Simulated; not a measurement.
Runs of the program on Sb. The structure is monoclinic, space group P2_1/m (No. 11). Conventional cell: a = 4.528 Å, b = 4.421 Å, c = 6.500 Å, α = 90.00°, β = 101.72°, γ = 90.00°. Around Sb (site symmetry m) lie 3 Sb at 2.92 to 2.98 Å. Sb (site symmetry m) has 3 Sb at 2.92 to 2.98 Å as nearest neighbours. This isn't the form of Sb at room conditions, which is rhombohedral.

| task | level | potentials or basis | k mesh | cutoff (eV) | smearing | basis error allowed | mesh quality | gap on the mesh (eV) | pressure (GPa) | V0 of scaled cells (Å³/atom) | B0 (GPa) | largest force (eV/Å) |
| --- | --- | --- | --- | --- | --- | --- | --- | --- | --- | --- | --- | --- |
| equation of state | PBEsol | all-electron LAPW, scalar-relativistic | 6 × 6 × 4 | - | fermi-dirac 0.05 eV | 0.001 eV/atom | not flagged | - | - | 30.38 | (a) | - |
| band structure | LDA | all-electron LAPW, scalar-relativistic | 6 × 6 × 4 | 210 | fermi-dirac 0.05 eV | 0.002 eV/atom | not flagged | - | -3.4 | - | - | 0.24 |
| band structure | PBEsol | all-electron LAPW, inner shells corrected to Dirac's equation | 6 × 6 × 4 | 210 | fermi-dirac 0.05 eV | 0.002 eV/atom | not flagged | - | -2.3 | - | - | (c) |
| single point | PBEsol | all-electron LAPW, scalar-relativistic | 4 × 4 × 2 | 210 | fermi-dirac 0.03 eV | 0.002 eV/atom | coarse | none | -2.6 | - | - | (b) |
| band structure | PBEsol | all-electron LAPW, non-relativistic | 6 × 6 × 4 | 210 | fermi-dirac 0.05 eV | 0.002 eV/atom | not flagged | - | -2.0 | - | - | 0.15 |
| phonons | PBEsol | all-electron LAPW, scalar-relativistic | 6 × 6 × 4 | 228 | fermi-dirac 0.05 eV | 0.002 eV/atom | not flagged | none | - | - | - | 0.15 |
| equation of state | r2SCAN | all-electron LAPW, scalar-relativistic | 6 × 6 × 4 | - | fermi-dirac 0.05 eV | 0.002 eV/atom | not flagged | - | - | 31.42 | 52 | - |
| band structure | PBEsol | all-electron LAPW, scalar-relativistic | 6 × 6 × 4 | 210 | fermi-dirac 0.05 eV | 0.002 eV/atom | not flagged | - | -2.3 | - | - | 0.15 |

Alike in all rows: no spin polarisation; cell as given.

Problem. Fill in the values left out.

Solution. (a) 55; (b) 0.31; (c) 0.14.

Caveats: some runs use coarse meshes; the cell was scaled at fixed shape and fractional positions, which overstates the stiffness of a crystal with free parameters, most of all of layers and chains (some runs); the k mesh is thin for a metal, which can move the energy by tens of meV per atom (some runs); relativity is left out, which matters for the heavier elements (some runs); a metal's response needs a denser mesh (some runs).

A k mesh can miss the band edges, and the runs leave out spin-orbit coupling on Sb.

A gap of «none» marks a metal or a gap under the smearing width.

Not every run made on this cell is shown here.

Wall-clock times: PBEsol single point (4 atoms), 9.9 s; LDA band structure (4 atoms), 42 s; PBEsol band structure (3 runs, 4 atoms), 48 to 52 s each; PBEsol equation of state (4 atoms), 3.1 min; r2SCAN equation of state (4 atoms), 4.7 min; PBEsol phonon run, 8.6 min. They ran on 2 threads of various AMD EPYC and Arm Neoverse processors. Launch command of the longest: `dft run input.yaml --threads 2 --pin off --max-ram 8192MiB --backend cpu --events-out ev --progress --plain --runs-dir out`. This isn't a like-for-like benchmark. The hosts were shared, and the program was a development build.
